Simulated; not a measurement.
**PIr2: the effect of dispersion**

Crystal: PIr2.

```xyz
3
Lattice="0.0000 2.7675 2.7675 2.7675 0.0000 2.7675 2.7675 2.7675 0.0000" Properties=species:S:1:pos:R:3 pbc="T T T"
Ir    4.1513    4.1513    4.1513
Ir    1.3838    1.3838    1.3838
P     0.0000    0.0000    0.0000
```

Alike in all runs:

| Quantity | Value |
| --- | --- |
| Program | unnamed code |
| Task | relaxation of cell and atoms |
| Functional | PBE |
| Potentials or basis | built-in PAW |
| Cutoff | 420 eV (not typed: the program's choice for these potentials) |
| k mesh | 8 × 8 × 8 |
| Occupations | fermi-dirac, width 0.05 eV |
| Spin | no spin polarisation |

Each run relaxes the cell or the atoms first.

```tsv
dispersion	relaxed volume (Å³/atom)	relaxed volume (Å³/atom)
none	?	?
D3(BJ)	14.15	14.15
D3(BJ)-ATM	14.23	14.23
D4	14.13	14.13
```

Question: What does the run with dispersion none give?

Answer: Relaxed volume 14.53 Å³/atom; relaxed volume 14.53 Å³/atom.

Caveats: the plane-wave basis is chosen anew once the cell has moved, so the energies of steps on either side of that aren't comparable; pairwise dispersion overbinds metals, which lowers pressure and volume (some runs).

Time and hardware: 4 timed runs behind this (inputs of 3 atoms) took 2.6 to 5.2 s of wall time each, on 2 threads of Arm Neoverse V2. Of these: PBE+D4 cell relaxation, 2.6 s; PBE+D3(BJ) cell relaxation, 3.9 s; PBE cell relaxation, 5.2 s. This isn't a like-for-like benchmark. The hosts were shared, and the program was a development build.
